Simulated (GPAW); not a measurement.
Here is a GPAW 26.7.0 calculation.

The input run.py:

```python
from ase import Atoms
from ase.calculators.mixing import SumCalculator
from ase.filters import FrechetCellFilter
from ase.io import write
from ase.optimize import BFGS
from dftd3.ase import DFTD3
from gpaw import GPAW, PW, setup_paths

setup_paths.insert(0, '.')

atoms = Atoms(['Nb', 'Sr', 'O', 'O', 'O'],
              cell=[[4.0696897567, 0.0, 0.0],
                    [0.0, 4.0696897567, 0.0],
                    [0.0, 0.0, 4.0696897567]],
              scaled_positions=[[0.0, 0.0, 0.0],
                                [0.5, 0.5, 0.5],
                                [0.5, 0.0, 0.0],
                                [0.0, 0.0, 0.5],
                                [0.0, 0.5, 0.0]],
              pbc=True)

calc = GPAW(mode=PW(800),
            xc='PBEsol',
            kpts={'size': (6, 6, 6), 'gamma': True},
            occupations={'name': 'fermi-dirac', 'width': 0.05},
            nbands=37,
            convergence={'density': 1e-05, 'forces': 0.0001},
            maxiter=150,
            txt='gpaw.txt')
atoms.calc = SumCalculator([calc, DFTD3(method='pbesol', damping='d3bj')])
opt = BFGS(FrechetCellFilter(atoms), trajectory='relax.traj', logfile='-')
done = opt.run(fmax=0.02, steps=60)
calc.write('gs.gpw')
write('result.traj', atoms)
print('Converged:', done)
print('Cell:', atoms.cell.cellpar().round(4))
print('Volume:', round(atoms.get_volume(), 4))
print(atoms.get_scaled_positions().round(5))
```

Potentials or basis: PAW data sets generated in the run's folder for this functional, pw.

Launch:

```sh
$ gpaw-setup -f PBEsol Nb O Sr
$ OMP_NUM_THREADS=1 python run.py
```

Question: What does it give for the relaxed cell?

Answer: a = 3.987 Å, b = 3.987 Å, c = 3.987 Å, α = 90.00°, β = 90.00°, γ = 90.00°.

Question: What does it give for the relaxed volume?

Answer: 12.68 Å³/atom.

Question: What does it give for the space group after relaxing (to 0.05 Å)?

Answer: Pm-3m (No. 221).

Question: What does it give for the dispersion energy per atom?

Answer: -0.264 eV.

Final structure:
```yaml
crystal:
  lattice:
    - [3.98727, 0.00000, 0.00000]
    - [0.00000, 3.98727, 0.00000]
    - [0.00000, 0.00000, 3.98727]
  atoms:
    - { symbol: Nb, position: [0.00000, 0.00000, 0.00000] }
    - { symbol: Sr, position: [0.50000, 0.50000, 0.50000] }
    - { symbol: O, position: [0.50000, 0.00000, 0.00000] }
    - { symbol: O, position: [0.00000, 0.00000, 0.50000] }
    - { symbol: O, position: [0.00000, 0.50000, 0.00000] }
```

Caveat: the real-space grid changes only in steps as the cell moves; an odd number of electrons without spin polarisation forces a metal; a magnetic or distorted state may lie lower; pairwise dispersion overbinds metals, which lowers pressure and volume.

Run time: the PBEsol+D3(BJ) cell relaxation behind this (5 atoms in its input) took 4.2 min of wall time on one thread of AMD EPYC 7R43 (Zen 3). The host was shared with other jobs, which can slow a run.
